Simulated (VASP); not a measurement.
Set up this calculation in VASP 6.6.1, as the native input.

```yaml
Task: single point
Functional: PBEsol
Potentials_or_basis: VASP PAW PBE potentials, release 64 (Ag, I)
Cutoff: 520 eV
k_mesh: 8 × 8 × 8
Occupations: gaussian, width 0.02 eV
Spin: no spin polarisation
Dipole_correction: no
Further_INCAR_settings: ALGO = Normal; EDIFF = 1e-06; NBANDS = 16
```

The structure of AgI lies in POSCAR:

```
AgI
1.0
   -2.3210185024      2.3210185024      3.1924727634
    2.3210185024     -2.3210185024      3.1924727634
    2.3210185024      2.3210185024     -3.1924727634
Ag I
1 1
Direct
    0.2500000000      0.7500000000      0.5000000000
    0.0000000000      0.0000000000      0.0000000000
```

Measurements of this composition are mostly on another form, of space group No. 229.

The cell isn't the ideal one: strained and moved within the space group.

One way to write it, as run:

INCAR

```
ALGO     = Normal         # electronic algorithm
EDIFF    = 1E-6           # SCF threshold, eV
ENCUT    = 520            # plane-wave cutoff, eV
GGA      = PS             # functional
ISIF     = 2              # what is computed and relaxed
ISMEAR   = 0              # smearing method
LASPH    = T              # aspherical terms in the spheres
LCHARG   = T              # write CHGCAR
LELF     = T              # ELF
LREAL    = F              # projectors in reciprocal space
LVHAR    = T            
LWAVE    = F              # write WAVECAR
NBANDS   = 16             # bands
NELM     = 100            # most SCF steps
PREC     = Accurate       # precision mode
SIGMA    = 0.02           # smearing width, eV
```

KPOINTS

```
k-points
0
Gamma
  8 8 8
```

Potentials or basis: VASP PAW PBE potentials, release 64 (Ag, I).

Run with:

```console
$ cat potpaw_PBE.64/Ag/POTCAR potpaw_PBE.64/I/POTCAR > POTCAR
$ mpirun -np 1 vasp_std > vasp.out
```

It gave:

The pressure is -0.9 GPa. The band gap on the k mesh is 1.17 eV, direct.

Caveat: the PAW data sets were made with another functional, which shifts forces and pressure a little; spin-orbit coupling is left out, which moves the levels of the heavy elements.

It took 54 s on 1 thread of Intel(R) Xeon(R) Platinum 8559C (Emerald Rapids), on a shared host, peak memory 0.24 GiB.
